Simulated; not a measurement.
# RbAu: strain energy, fitted

RbAu, Pm-3m, a = 4.098 Å. The structure is a COD entry; whether it is the stable form wasn't checked. The program: r2SCAN, PAW, 500 eV, Γ-centred 10×10×10 mesh on 2 atoms, Gaussian smearing 0.02 eV; no spin polarisation. Series: uniaxial strain along a, with b, c and atoms relaxed; x is the strain in per cent. y is the free energy over the unstrained cell, V0 = 34.410 Å³/atom.

| x (%) | y (meV/atom) |
| --- | --- |
| -4.5 | ? |
| -3.0 | 1.77 |
| -1.5 | 0.44 |
| 0.0 | 0.00 |
| 1.5 | 0.47 |
| 3.0 | 1.83 |
| 4.5 | 4.09 |

Task: Fit y = c2 x² + c3 x³ to the other rows, turn c2 into a modulus, and predict the missing energy.

Result: Least squares on the rows shown. y = 0.1992 x² + 0.0006930 x³. In eV per unit strain² c2 is 1.992; this is Young's modulus along the axis (E = ½ Y V0 ε²): 2 × 1.992 × 160.2 / (34.410) = 18.5 GPa. At x = -4.5 the fit asked for gives 3.97 meV/atom. The run gave 3.98 meV/atom, so the fit is 0.01 meV/atom too low, within the rms miss on the fitted rows (0.01 meV/atom).

Spin–orbit coupling is left out, which can shift energies with elements as heavy as these.

Cost: 14 of the runs behind this (inputs of 2 atoms) needed 9.4 to 38 s of wall time each (median 16 s), on one thread (processor not recorded). Among them: r2SCAN single point, 9.4 s; r2SCAN cell relaxation (6 runs), 16 to 38 s each. This isn't a like-for-like benchmark. The program was a development build.
